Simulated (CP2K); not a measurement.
## LaAg under changes of volume

One of the cells (26.579 Å³/atom); the others are scaled copies at fixed shape and fractional positions:

```xyz
2
Lattice="3.7600 0.0000 0.0000 0.0000 3.7600 0.0000 0.0000 0.0000 3.7600" Properties=species:S:1:pos:R:3 pbc="T T T"
La    1.8800    1.8800    1.8800
Ag    0.0000    0.0000    0.0000
```

| Quantity | Value |
| --- | --- |
| Program | CP2K 2026.2 |
| Functional | LDA |
| Potentials or basis | GTH_POTENTIALS La GTH-PADE-q11, Ag GTH-PADE-q11; TZVP-MOLOPT-SR-GTH, TZVP-MOLOPT-PBE-GTH basis |
| Density cutoff | 6123 eV |
| k mesh | 7 × 7 × 7 |
| Occupations | fermi-dirac, width 0.01 eV |
| Spin | no spin polarisation |

```csv
volume (Å³/atom),energy over the lowest point (meV/atom),pressure (GPa)
24.984,3.30,1.8
25.516,0.00,0.3
26.047,1.46,-1.1
26.579,7.20,-2.3
27.110,16.62,-3.3
27.642,29.22,-4.3
28.173,?,?
```

Task: What does the run at 28.173 Å³/atom give?

Result: Energy over the lowest point 44.76 meV/atom; pressure -5.1 GPa.

Worked out: A Birch-Murnaghan fit of order 3 (a polynomial in V^(-2/3)) to the other rows has its minimum at 25.61 Å³/atom with B0 = V·E''(V) = 68 GPa and B' = 5.5. It gives 44.62 meV/atom at 28.173 Å³/atom, against the run's 44.76, and -dE/dV = -5.0 GPa, against -5.1.

Energies are extrapolated to zero smearing.

Caveats: the basis of atomic orbitals isn't converged, which shifts pressures, moduli and gaps.

Time and hardware: 7 timed runs behind this (LDA single point; inputs of 2 atoms) took 54 to 76 s of wall time each (median 67 s), on one thread of Arm Neoverse V2. Launch command: `OMP_NUM_THREADS=1 cp2k.psmp -i laag_eos.inp -o laag_eos.out`. The hosts were shared with other jobs, which can slow a run.
